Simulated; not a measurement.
Input file:

```yaml
crystal:
  lattice:
    - [1.649, -4.362, 0.0]
    - [1.649, 4.362, 0.0]
    - [0.0, 0.0, 3.166]
  atoms:
    - { symbol: Nb, position: [0.854, 0.146, 0.75] }
    - { symbol: Nb, position: [0.146, 0.854, 0.25] }
    - { symbol: B, position: [0.556, 0.444, 0.75] }
    - { symbol: B, position: [0.444, 0.556, 0.25] }
basis:
  ecutwfc: 500
kpoints:
  mp_grid: { grid: [6, 6, 6] }
hamiltonian:
  xc: r2scan
scf:
  occupations: { method: gaussian, width: 0.1 }
output:
  forces: true
  stress: true
  eigenvalues: true
```

Run as
```bash
dft run input.yaml --threads 1 --pin off --max-ram 2560MiB --backend cpu --events-out ev --progress --plain --runs-dir out
```

These are results of an electronic-structure code, DFT r2SCAN, scalar-relativistic, plane waves, PAW, not measurements.

Part of what the program printed, abridged:

```
Pseudopotentials: kind: paw
Pseudopotential: Nb, paw, valence charge 13, recommended cutoff 500 eV (meta_gga)
Pseudopotential: B, paw, valence charge 3, recommended cutoff 500 eV (meta_gga)
Functional definition: r2SCAN
Crystal: 4 atoms, lattice volume = 45.546 Å³
Basis set: ecut = 500 eV, 1151 PW (Γ), exchange–correlation on 144×144×96 points (64 copies of the dense FFT grid, shifted against one another)
Bands: 20, of which v1, the nominal top of the filled ones, is band 16 counted from 1 (15 counted from 0)
Symmetry: 8 space group operations
Space group: Cmcm (ITA 63), of the structure as read, at distance tolerance 3.6e-5 Å
k-points: 52 of 216
Initial density: superposition of atomic densities (neutral atoms: chi_scale 0, normalization atom), corrected by the library's trained network
Initial wavefunctions: pseudopotential atomic-orbital guess
Functional: x = r2scan, c = r2scan; τ floored in thin density (d = 2e-4 eV/Å³)
SCF iter   1: F=—  HF=-9443.721403 eV  |F-HF|=—  |Δ(HF+E_count)|=         —  Δρ=8.48e-3  dr2=2.12e-2  dr2_τ=2.45e-1  ethr=1.77e-3  ⟨swp⟩=5.4  Hψ=4734  notcnv=0
SCF iter   2: F=—  HF=-9443.755226 eV  |F-HF|=—  |Δ(HF+E_count)|=   3.38e-2  Δρ=4.00e-3  dr2=3.27e-3  dr2_τ=7.85e-4  ethr=6.62e-5  ⟨swp⟩=2.0  Hψ=2322  notcnv=0  defer=4
SCF iter   3: F=—  HF=-9443.755726 eV  |F-HF|=—  |Δ(HF+E_count)|=   5.00e-4  Δρ=1.48e-3  dr2=8.16e-4  dr2_τ=8.75e-5  ethr=1.02e-5  ⟨swp⟩=2.0  Hψ=1437  notcnv=0  defer=4
SCF iter   4: F=—  HF=-9443.755763 eV  |F-HF|=—  |Δ(HF+E_count)|=   3.70e-5  Δρ=5.76e-4  dr2=1.66e-4  dr2_τ=1.96e-5  ethr=2.55e-6  ⟨swp⟩=2.6  Hψ=1733  notcnv=0  defer=4
SCF iter   5: F=—  HF=-9443.755750 eV  |F-HF|=—  |Δ(HF+E_count)|=   1.37e-5  Δρ=2.33e-4  dr2=1.74e-5  dr2_τ=2.27e-6  ethr=5.18e-7  ⟨swp⟩=2.0  Hψ=1449  notcnv=0  defer=4
SCF iter   6: F=—  HF=-9443.755754 eV  |F-HF|=—  |Δ(HF+E_count)|=   4.82e-6  Δρ=7.90e-5  dr2=1.23e-6  dr2_τ=1.62e-7  ethr=5.44e-8  ⟨swp⟩=2.0  Hψ=1389  notcnv=0  defer=4
SCF iter   7: F=-9443.755755 eV  HF=-9443.755755 eV  |F-HF|=2.60e-8  |Δ(HF+E_count)|=   1.01e-6  Δρ=1.22e-5  dr2=2.78e-8  dr2_τ=4.80e-9  ethr=3.13e-10  ⟨swp⟩=3.7  Hψ=4774  notcnv=0
SCF 1 converged in 7 iterations: F = -9443.755755 eV  dr2 = 2.78e-8
SCF converged after 7 iterations
Free energy (F): -9443.755755 eV
Harris-Foulkes:  -9443.755755 eV  (|F-HF|=2.60e-8)
Internal energy: -9443.748860 eV  (E = F + TS)
E sigma→0 (E₀):  -9443.752308 eV
Entropy (-TS):   -0.006895 eV (-1.724 meV/atom)
Fermi energy:    17.792484 eV
--- Per-component energies (eV) ---
  E_band       = -110.933524
  E_kinetic    = 886.992856
  E_local      = -1389.890855  (includes V_loc(G=0)·N_el)
  E_nonlocal   = 257.026231
  E_hartree    = 440.773195
  E_xc         = -404.941129
  E_vxc        = -559.538526  (∫ρ·V_xc dr)
  E_paw        = -6339.507328  (= ΣΔE_a)
  E_vpaw       = -220.497013  (= ΣTr[D̂ρ^β])
  E_aug_tail   = 0.000007  (compensation charges beyond the density's cutoff)
  E_vtau       = 33.426752  (kinetic-family band-sum trace: ∫τ·v_τ [+ j·A + Jᵃ·Aᵃ] dr)
  E_ewald      = -2893.780091
  E_core_change = -0.421746  (= ΣΔE_core)
  E_smearing   = -0.006895  (= −TS)
--- Forces (eV/Å), atoms counted from 1 ---
  atom   1  Nb     0.00000000    -0.24284536     0.00000000
  atom   2  Nb     0.00000000     0.24284536     0.00000000
  atom   3  B      0.00000000    -0.28030672     0.00000000
  atom   4  B      0.00000000     0.28030672     0.00000000
--- Stress (GPa, compression-positive) ---
        0.325340       0.000000       0.000000
        0.000000       2.408459       0.000000
        0.000000       0.000000      -0.198244
  P = ⅓ Tr σ = 0.8452 GPa (8.452 kbar)
--- Band table (eV; the first three rows and the last of 52) ---
  k-point 0: bands = ["-38.8746", "-38.6191", "-14.6928", "-14.2054", "-14.1573", "-13.9100", "-13.6975", "-13.6658", "5.4463", "10.6355", "14.0846", "14.3942", "14.6685", "14.7954", "16.9474", "18.0359", "18.5880", "19.3353", "20.4685", "20.6125"]
  k-point 1: bands = ["-38.8487", "-38.6269", "-14.6229", "-14.2457", "-14.1733", "-13.9168", "-13.8094", "-13.7441", "5.8637", "10.9723", "12.8893", "14.1937", "15.1752", "15.3179", "16.3905", "16.9539", "18.6518", "19.7402", "20.3412", "20.7480"]
  k-point 2: bands = ["-38.7839", "-38.6554", "-14.4547", "-14.3936", "-14.0941", "-14.0901", "-13.9452", "-13.8892", "6.9978", "10.4941", "12.3684", "13.9566", "15.0448", "15.2765", "15.8104", "15.8173", "19.7354", "20.6936", "20.8180", "21.2773"]
  k-point 51: bands = ["-38.7100", "-38.7100", "-14.7505", "-14.7505", "-14.0090", "-14.0090", "-13.7427", "-13.7427", "8.7094", "8.7094", "13.7858", "13.7858", "15.4346", "15.4346", "16.4446", "16.4446", "18.0349", "18.0349", "18.9664", "18.9664"]
```

The run converged.

It took 3.3 s on 1 thread of Intel(R) Xeon(R) 6975P-C (Granite Rapids), with other jobs on the host, peak memory 0.52 GiB.

The k mesh is coarse.